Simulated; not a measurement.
What does the program print for the nuclei with this input?

The cell is a computed structure from the Materials Project (it need not be an observed phase).

```yaml
crystal:
  lattice:
    - [3.950634, 0.0, 0.0]
    - [0.0, 3.950634, 0.0]
    - [0.0, 0.0, 15.513552]
  atoms:
    - { symbol: Cs, position: [0.5, 0.5, 0.5] }
    - { symbol: Ca, position: [0.5, 0.5, 0.851893] }
    - { symbol: Ca, position: [0.5, 0.5, 0.148107] }
    - { symbol: Ta, position: [0.0, 0.0, 0.0] }
    - { symbol: Ta, position: [0.0, 0.0, 0.275438] }
    - { symbol: Ta, position: [0.0, 0.0, 0.724562] }
    - { symbol: O, position: [0.0, 0.0, 0.608635] }
    - { symbol: O, position: [0.0, 0.0, 0.391365] }
    - { symbol: O, position: [0.5, 0.0, 0.751248] }
    - { symbol: O, position: [0.0, 0.5, 0.751248] }
    - { symbol: O, position: [0.5, 0.0, 0.248752] }
    - { symbol: O, position: [0.0, 0.5, 0.248752] }
    - { symbol: O, position: [0.0, 0.5, 0.0] }
    - { symbol: O, position: [0.5, 0.0, 0.0] }
    - { symbol: O, position: [0.0, 0.0, 0.126958] }
    - { symbol: O, position: [0.0, 0.0, 0.873042] }
kpoints:
  mp_grid: { grid: [5, 5, 2] }
scf:
  occupations: { method: fermi_dirac, width: 0.02 }
hamiltonian:
  xc: r2scan
  pseudopotentials: { kind: paw }
output:
  forces: true
  stress: true
  populations: true
  efg:
    quadrupole_moments_barn: { Cs: -0.00343, Ca: -0.0408, Ta: 3.17, O: -0.02558 }
    contact_densities: true
```

```sh
dft run input.yaml --threads 1 --pin off --max-ram 2560MiB --backend cpu --events-out ev --progress --plain --runs-dir out
```

Of the output, the block on the nuclei alone is shown; the set-up, the SCF iterations, energies, forces and stress are cut. One atom of each set with nearly equal values is shown.

```
--- PAW observables at the nuclei: V_zz in 10²¹ V/m², potentials from the cell's mean, atoms counted from 1 ---
  atom   1  Cs V_zz =    +1.391547   η = 0.0000   by run symmetry: allowed   C_q = -0.1154 MHz
            electrostatic potential = -9377.231914 V   contact ρ = 1899488.832752 e/Å³
  atom   2  Ca V_zz =    +1.021471   η = 0.0000   by run symmetry: allowed   C_q = -1.0077 MHz
            electrostatic potential = -2215.566267 V   contact ρ = 41202.288797 e/Å³
  atom   4  Ta V_zz =   -11.465857   η = 0.0000   by run symmetry: allowed   C_q = -878.8609 MHz
            electrostatic potential = -14485.902731 V   contact ρ = 8150772.894830 e/Å³
  atom   5  Ta V_zz =    -9.092968   η = 0.0000   by run symmetry: allowed   C_q = -696.9784 MHz
            electrostatic potential = -14485.876731 V   contact ρ = 8150762.274083 e/Å³
  atom   7  O  V_zz =    -3.848655   η = 0.0000   by run symmetry: allowed   C_q = +2.3805 MHz
            electrostatic potential = -625.555512 V   contact ρ = 2154.202027 e/Å³
  atom   9  O  V_zz =    +3.362553   η = 0.9513   by run symmetry: allowed   C_q = -2.0798 MHz
            electrostatic potential = -624.754359 V   contact ρ = 2151.205852 e/Å³
  atom  13  O  V_zz =    -1.223137   η = 0.4925   by run symmetry: allowed   C_q = +0.7565 MHz
            electrostatic potential = -624.740248 V   contact ρ = 2151.554474 e/Å³
  atom  15  O  V_zz =    +0.024035   η = 0.0000   by run symmetry: allowed   C_q = -0.0149 MHz
            electrostatic potential = -625.376642 V   contact ρ = 2152.037795 e/Å³
```

The run took 51 s of wall time (51 s of CPU time) and 1 GiB at its peak, on 1 thread of Arm Neoverse V1 (aarch64; 8 cores open to the job, memory cap 2.5 GiB, no GPU), a shared host with a load of 0.6 a core.

At this cell the principal stresses reach 6 GPa in size with r2SCAN, which can matter for small gradients. The largest force is 0.9 eV/Å, so the atoms aren't at the calculated equilibrium and relaxing them would move these values. Without spin–orbit coupling the gradients at and beside Ta can be off by some per cent, at some sites by more. With these PAW files V_zz is typically within 2 to 3 % of all-electron values, but misses above 10 % occur on Ta.
